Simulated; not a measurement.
Level of theory: DFT PBE, scalar-relativistic, plane waves, PAW.

Cutoff 420 eV; k points 12×12×10 on the computed 2-atom cell (Γ-centred); Gaussian smearing, width 0.10 eV; no spin polarisation.

Structure with the computed forces (eV/Å) in the last three columns:

```xyz
2
Lattice="3.0471 0.0359 0.0580 0.0359 3.0471 0.0580 0.0669 0.0669 3.4487" Properties=species:S:1:pos:R:3:forces:R:3 pbc="T T T" pressure_GPa=-9.16
Zn    1.6224    1.6224    1.8657   -0.1460   -0.1460   -0.4520
Pd   -0.0475   -0.0475   -0.0834    0.1460    0.1460    0.4520
```

Stress tensor (GPa, compression positive):

```
-9.60 -0.22 -0.70
-0.22 -9.60 -0.70
-0.70 -0.70 -8.27
```

The PBE single point behind this (2 atoms in its input) needed 13 s on one thread (processor not recorded). The program was a development build.
